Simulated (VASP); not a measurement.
Runs of VASP 6.6.1 on LiO. It takes space group P6_3/mmc (No. 194, hexagonal). Conventional cell: a = 3.123 Å, b = 3.123 Å, c = 7.552 Å, α = 90.00°, β = 90.00°, γ = 120.00°. Around Li (site symmetry -3m) lie 6 O at 2.12 Å. Li (site symmetry -6m2) has 6 O at 1.96 Å as nearest neighbours. Around O (site symmetry 3m) lie 1 O at 1.53 Å. The cell comes from a database or a generator and needn't be the stable form of this composition.

```csv
level,potentials or basis,k mesh,cutoff (eV),smearing,further INCAR settings,gap on the mesh (eV),pressure (GPa),largest force (eV/Å)
PBEsol,"VASP PAW PBE potentials, release 64 (Li_sv, O)",12 × 12 × 4,700,gaussian 0.02 eV,ALGO = Fast; EDIFF = 1e-07,2.12,(a),0.01
PBEsol,"VASP PAW PBE potentials, release 64 (Li_sv, O_h)",12 × 12 × 4,900,gaussian 0.02 eV,ALGO = Fast; EDIFF = 1e-07,2.15,-0.6,0.11
r2SCAN,"VASP PAW PBE potentials, release 64 (Li_sv, O)",12 × 12 × 4,520,gaussian 0.02 eV,ALGO = Normal; EDIFF = 1e-07,2.86,-,(b)
PBEsol,"VASP PAW PBE potentials, release 64 (Li_sv, O)",12 × 12 × 4,520,gaussian 0.5 eV,ALGO = Fast; EDIFF = 1e-07,2.12,-,0.01
PBEsol,"VASP PAW PBE potentials, release 64 (Li_sv, O)",15 × 15 × 6,520,gaussian 0.02 eV,ALGO = Fast; EDIFF = 1e-07,2.12,-,0.01
```

Alike in all rows: task single point; no spin polarisation; cell as given.

Task: Estimate the missing entries.

Result: (a) -0.1; (b) 0.14.

Caveats: the PAW data sets were made with another functional, which shifts forces and pressure a little; the cutoff is under 1.25 times the usual one of these potentials, so pressure, stress and relaxed cells hold a basis-set (Pulay) error (some runs); an odd mesh through Γ misses points on the zone boundary, where band edges often lie (some runs).

Wall time of the runs with 8 atoms in the input: PBEsol single point (4 runs), 5.1 to 18 min each; r2SCAN single point, 20 min. They ran on one MPI rank of Intel Xeon Platinum 8488C (Sapphire Rapids). Launch command: `mpirun -np 1 vasp_std > vasp.out`. Each time covers all that its run computed. The hosts were shared with other jobs, which can slow a run.
